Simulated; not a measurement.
**Understanding rocksalt-structured EuS from first principles**

**What was measured.** “The Influence of Yb Doping and Sintering Conditions on the Magnetocaloric and Mechanical Properties of EuS”, 2022, pmc:9457925 reports, for a ceramic of EuS: lattice constant a 5.9691 Å.

“Crystal-field mediated electronic transitions of EuS up to 35 GPa”, 2022, pmc:8786971 reports, for a powder of EuS: band gap 1.72 eV (direct) at 300 K; bulk modulus 61.5 ± 0.5 GPa.

Computed with an electronic-structure code (plane waves, PAW, 500 eV cutoff): r²SCAN, scalar-relativistic, collinear spin, Γ-centred 10×10×10 mesh, 0.05 eV Gaussian smearing. The datasets are the program's generated set soft_2.

The compound is reported in the structure type of the start.

The relaxed structure (symmetry read at 0.01 Å). It takes space group Fm-3m (No. 225, cubic). The conventional cell has a = 5.873 Å, b = 5.873 Å, c = 5.873 Å, α = 90.00°, β = 90.00°, γ = 90.00°. Eu (site symmetry m-3m) is surrounded by 6 S at 2.94 Å. Around S (site symmetry m-3m) lie 6 Eu at 2.94 Å. (Shells end 15 % past the nearest neighbour.)

Results at this level of theory:

- Volume: 25.33 Å³/atom
- Band gap: zero (metallic)
- Density of states at the Fermi level: about 0.2 states/(eV·atom)
- Magnetic state: ferromagnetic
- Site spin moments: Eu 6.79; S -0.07 μB
- Spin moment of the cell: 6.99 μB
- Bader charges: Eu 1.48; S -1.48 e
- f electrons (orthogonalised atomic orbitals): Eu 6.89
- Formation energy from the elements (0 K, uncorrected): -2.48 eV/atom
- Bulk modulus (Birch–Murnaghan): 54 GPa
- Pressure derivative B0′: 4.1

**Question.** Should it be a metal or an insulator?

**Answer.** Formal charges Eu²⁺, S²⁻ leave Eu²⁺ with an open 4f⁷ shell. Exchange should fill one spin channel of a half-filled shell and leave an insulator, so a metal points to the functional or the structure. The run still finds no gap: within 0.1 eV of the Fermi level the projected states are 86 % Eu 4f.

**Question.** What moment should the f shell carry?

**Answer.** Hund's first rule gives Eu²⁺ with 7 f electrons 7 unpaired spins, a spin moment of 7 μB; the run has 6.79 μB on Eu (atomic spheres) and 6.89 f electrons on orthogonalised orbitals. The moment is close to the ion's, so in this run the shell is localised and nearly fully polarised.

**Question.** How ionic is it?

**Answer.** Bader charges against formal ones: Eu +1.48 (+2), S −1.48 (−2). The cations give up 74 % of the formal charge; Bader charges stay under formal ones because the anions' density reaches into the cations' basins.

**Question.** How stiff is it, in energy terms?

**Answer.** B0·V0 = 53.6 GPa × 25.33 Å³ = 8.48 eV/atom sets the scale: near the minimum ΔE ≈ ½ B0 V0 x², with x = V/V0 − 1, and a pressure of 0.5 GPa squeezes the volume by about 1 %. At the ends of the curve: x = −4.0 % predicts 6.8 meV/atom and the run gives 7.4; x = +7.0 % predicts 20.7 meV/atom and the run gives 18.4. The curve is steeper than the parabola on the compressed side and flatter on the expanded side: the bulk modulus rises with pressure.

**Against experiment.** A measured lattice constant a of EuS is 5.9691 Å (ceramic; “The Influence of Yb Doping and Sintering Conditions on the Magnetocaloric and Mechanical Properties of EuS”, 2022, pmc:9457925); the calculated 5.873 Å misses it by -1.6 %. The calculation is for a static lattice, without zero-point motion or thermal expansion, which are too small to cover a miss of this size. A measured gap of EuS is 1.72 eV (direct; 300 K; powder; “Crystal-field mediated electronic transitions of EuS up to 35 GPa”, 2022, pmc:8786971); the calculated 0.00 eV misses it by -1.72 eV. So large a miss can be the level of theory's own, or it may mean another phase, state or a wrong row. Kohn–Sham gaps of semilocal functionals mostly fall below measured ones. Spin–orbit coupling is left out here. Temperature and excitons aren't in the calculation. A measured bulk modulus of EuS is 61.5 GPa (quoted in “Crystal-field mediated electronic transitions of EuS up to 35 GPa”, 2022, pmc:8786971); the calculated 54 GPa misses it by -12.8 %.

Semilocal functionals without a Hubbard U often give a metal, as here, for f-electron compounds that are insulators. Spin–orbit coupling, which matters for such heavy elements, is left out. The run wasn't fully tested for a lower electronic state. Site moments are of spin, integrated over atomic spheres.

Time and hardware: 6 of the runs behind this (inputs of 2 atoms) took 11 to 24 s of wall time each (median 13 s), on 2 threads of Arm Neoverse V2. Launch command: `dft run input.yaml --threads 2 --pin off --max-ram 2662MiB --backend cpu --events-out ev --progress --plain --runs-dir out`. The hosts were shared, so the times are rough. The program was a development build.
